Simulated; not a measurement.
ZrO2: the effect of functional

The system is ZrO2.

```
CELL_PARAMETERS angstrom
5.26000 0.00000 0.00000
0.00000 5.06800 0.00000
0.00000 0.00000 5.07700
ATOMIC_POSITIONS crystal
Zr 0.53000 0.73300 0.25000
Zr 0.47000 0.26700 0.75000
Zr 0.03000 0.26700 0.25000
Zr 0.97000 0.73300 0.75000
O 0.72900 0.46300 0.50000
O 0.27100 0.53700 0.00000
O 0.22900 0.53700 0.50000
O 0.77100 0.46300 0.00000
O 0.86100 0.93200 0.39400
O 0.13900 0.06800 0.89400
O 0.36100 0.06800 0.39400
O 0.63900 0.93200 0.89400
```

Measurements of this composition are mostly on another form, of space group No. 14.

Alike in all runs:

```yaml
Program: an electronic-structure code
Task: band structure
Potentials_or_basis: all-electron LAPW, scalar-relativistic
Cutoff: 334 eV
Basis_error_allowed: 0.002 eV/atom
k_mesh: 5 × 5 × 5
Occupations: fermi-dirac, width 0.05 eV
Spin: no spin polarisation
```

Task: One run gave: gap on the mesh 3.82 eV; pressure -1.0 GPa; largest force 0.22 eV/Å. Which functional did it use?
A. LDA
B. PBEsol
C. PBE

Result: B.

| functional | gap on the mesh (eV) | pressure (GPa) | largest force (eV/Å) |
| --- | --- | --- | --- |
| PBE | 3.89 | 6.2 | 0.24 |
| LDA | 3.78 | -6.3 | 0.21 |
| PBEsol | 3.82 | -1.0 | 0.22 |

A k mesh can miss the band edges.

Not every run made on this cell is shown here.

Wall times with 12 atoms in the input: LDA band structure, 67 s; PBE band structure, 70 s; PBEsol band structure, 71 s. They ran on 8 threads of Intel Xeon at 2.7 GHz. Launch command: `dft run input.yaml --threads 8 --pin off --max-ram 24576MiB --backend cpu --events-out ev --progress --plain --runs-dir out`. Each time covers all that its run computed. The hosts were shared, and the program was a development build.
